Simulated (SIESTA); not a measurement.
Cu3Pd:

```
Pd Cu
1.0
     3.69000    0.00000    0.00000
     0.00000    3.69000    0.00000
     0.00000    0.00000    3.69000
Pd Cu
1 3
Cartesian
  0.0000 0.0000 0.0000
  1.8450 1.8450 0.0000
  1.8450 0.0000 1.8450
  0.0000 1.8450 1.8450
```

| Quantity | Value |
| --- | --- |
| Program | SIESTA 5.4.2 |
| Task | single point |
| Functional | PBE |
| Potentials or basis | PseudoDojo 0.4 standard (PBE files) |
| Basis | DZP (energy shift 0.003 Ry; two zetas on semicore shells) |
| Grid cutoff | 800 Ry |
| Energy shift | 0.003 Ry |
| k mesh | 7 × 7 × 7 |
| Occupations | fermi-dirac, width 0.05 eV |
| Spin | no spin polarisation |

On this cell: pressure 4.4 GPa; largest force zero by symmetry; band gap on the k mesh none (metal or under the smearing width).

The same run follows on a disturbed copy (atoms moved at random, drawn with an rms of 0.05 Å):

```
CELL_PARAMETERS angstrom
3.69000 0.00000 0.00000
0.00000 3.69000 0.00000
0.00000 0.00000 3.69000
ATOMIC_POSITIONS crystal
Pd 0.99602 0.00805 0.00156
Cu 0.50065 0.50391 0.00011
Cu 0.48824 0.99685 0.49479
Cu 0.99401 0.48020 0.49675
```

What changes?

The energy (extrapolated to zero smearing) moves by +11.3 meV/atom; pressure 4.9 GPa; largest force 0.771 eV/Å; band gap on the k mesh none (metal or under the smearing width).

Forces on the atoms (eV/Å):
```
Pd  -0.061 -0.679 -0.256
Cu  -0.164  0.041 -0.095
Cu   0.210 -0.115  0.197
Cu   0.013  0.755  0.154
```

Stress tensor (GPa, compression positive):
```
 4.67 -0.16  0.09
-0.16  4.87  0.22
 0.09  0.22  5.21
```

Caveats: short orbitals over semicore shells can move pressures by several GPa; the basis of atomic orbitals isn't converged, which shifts pressures, moduli and gaps.

Of two timed runs behind this (PBE single point; inputs of 4 atoms), the shorter took 1.8 min of wall time and the longer 2 min, on one thread of Arm Neoverse V1. Launch command of the longer: `siesta < Cu3Pd.fdf > Cu3Pd.out 2>&1`. The hosts were shared, so the times are rough.
